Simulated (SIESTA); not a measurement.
# BiO: single point with PBE

Crystal: BiO.

```xyz
2
Lattice="3.8835 0.0000 0.0000 1.8237 3.4287 0.0000 1.8237 1.0956 3.2489" Properties=species:S:1:pos:R:3 pbc="T T T"
Bi    0.0548    0.0329    0.0236
O     2.0163    1.2113    0.8698
```

The cell comes from a database or a generator and needn't be the stable form of this composition.

- Program: SIESTA 5.4.2
- Task: single point
- Functional: PBE
- Potentials or basis: PseudoDojo 0.4 standard (PBE files)
- Basis: TZP (energy shift 0.003 Ry; two zetas on semicore shells)
- Grid cutoff: 800 Ry
- Energy shift: 0.003 Ry
- k mesh: 8 × 8 × 8
- Occupations: fermi-dirac, width 0.05 eV
- Spin: no spin polarisation

| Item | Value |
| --- | --- |
| Pressure | 2.3 GPa |
| Largest force | 0.019 eV/Å |
| Band gap on the k mesh | none (metal or under the smearing width) |

Forces in eV/Å, atoms in the order of the input:
```
Bi   0.015  0.009  0.007
O   -0.015 -0.009 -0.007
```

Stress tensor (GPa, compression positive):
```
 2.24 -0.14 -0.10
-0.14  2.38 -0.06
-0.10 -0.06  2.42
```

Run time: 51 s on 1 thread of Arm Neoverse V1 (shared host), peak memory 0.3 GiB.

Caveat: spin-orbit coupling is left out, which moves the levels of the heavy elements; the basis of atomic orbitals isn't converged, which shifts pressures, moduli and gaps; an odd number of electrons without spin polarisation forces a metal; a magnetic or distorted state may lie lower.
